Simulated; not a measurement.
Structure: ZnSnAs2 (started from an entry of an open crystallographic database), at its r2SCAN minimum. It is tetragonal, I-42d (No. 122); conventional cell a = 5.864 Å, c = 11.769 Å, 25.29 Å³ an atom. Zn is surrounded by 4 As at 2.47 Å; Sn is surrounded by 4 As at 2.62 Å; As is surrounded by 2 Zn at 2.47 Å and 2 Sn at 2.62 Å.

```
Zn Sn As
1.0
    -2.93205    2.93205    5.88446
     2.93205   -2.93205    5.88446
     2.93205    2.93205   -5.88446
Zn Sn As
2 2 4
Direct
  0.00000 0.00000 0.00000
  0.75000 0.25000 0.50000
  0.50000 0.50000 0.00000
  0.25000 0.75000 0.50000
  0.37500 0.35177 0.47677
  0.64823 0.12500 0.02323
  0.87500 0.89823 0.52323
  0.10177 0.62500 0.97677
```

3 runs of the program on this cell differ in the functional (and in the settings that go with it). Levels are in eV from each run's valence top; v1 is the last filled band, c1 the first empty one.

Run A, mean stress +0.4 GPa (compression positive):

| point | v5 | v3 | v1 | c1 | c2 | c3 |
| --- | --- | --- | --- | --- | --- | --- |
| Γ | -2.67 | 0.00 | 0.00 | 0.70 | 1.82 | 2.07 |
| X | -1.64 | -1.17 | -0.90 | 1.29 | 1.29 | 3.28 |
| P | -2.41 | -1.17 | -1.15 | 1.91 | 1.91 | 3.06 |
| N | -2.55 | -2.04 | -1.09 | 2.90 | 3.07 | 3.22 |
| M | -2.86 | -1.83 | -1.48 | 1.78 | 1.78 | 1.82 |
| S | -3.00 | -2.03 | -1.02 | 2.00 | 2.77 | 2.97 |

Run B, mean stress +2.3 GPa (compression positive):

| point | v5 | v3 | v1 | c1 | c2 | c3 |
| --- | --- | --- | --- | --- | --- | --- |
| Γ | -2.46 | -0.07 | 0.00 | 0.00 | 1.25 | 1.43 |
| X | -1.55 | -1.09 | -0.81 | 0.61 | 0.61 | 2.50 |
| P | -2.26 | -1.09 | -1.06 | 1.26 | 1.26 | 2.27 |
| N | -2.41 | -1.87 | -1.00 | 2.15 | 2.32 | 2.54 |
| M | -2.63 | -1.70 | -1.34 | 1.17 | 1.17 | 1.26 |
| S | -2.79 | -1.86 | -0.93 | 1.39 | 2.07 | 2.19 |

Run C, mean stress 0.0 GPa (compression positive):

| point | v5 | v3 | v1 | c1 | c2 | c3 |
| --- | --- | --- | --- | --- | --- | --- |
| Γ | -2.54 | 0.00 | 0.00 | 0.33 | 1.51 | 1.68 |
| X | -1.60 | -1.12 | -0.84 | 0.92 | 0.92 | 2.84 |
| P | -2.29 | -1.12 | -1.09 | 1.52 | 1.52 | 2.64 |
| N | -2.47 | -1.92 | -1.02 | 2.43 | 2.61 | 2.83 |
| M | -2.72 | -1.76 | -1.39 | 1.41 | 1.41 | 1.51 |
| S | -2.86 | -1.91 | -0.96 | 1.64 | 2.36 | 2.49 |

Question: Match the runs to PBE, r2SCAN, HSE06.

Answer: A is HSE06, B is PBE, C is r2SCAN. In order of the gap: PBE 0, r2SCAN 0.33, HSE06 0.70 eV. The stress vanishes for r2SCAN, which relaxed the cell.

Spin-unpolarised throughout; all numbers are computed.

Spin-orbit coupling is left out, which matters wherever the heavy atoms make up the band edges.

The program warns that its thresholds are loose for a hybrid's stress.

Wall-clock times with 8 atoms in the input: PBE band structure, 34 s on 2 threads; r2SCAN single point, 34 s on 2 threads; PBE relaxation, 70 s on 2 threads; r2SCAN relaxation, 1.9 min on 2 threads; HSE06 single point, 2.8 min on one NVIDIA H100 GPU, with 2 threads. They ran on 2 threads of AMD EPYC 7R13 (Zen 3), plus one NVIDIA H100 GPU for one of the runs. The times give a sense of scale, and aren't a controlled comparison. The hosts were shared, and the program was a development build.
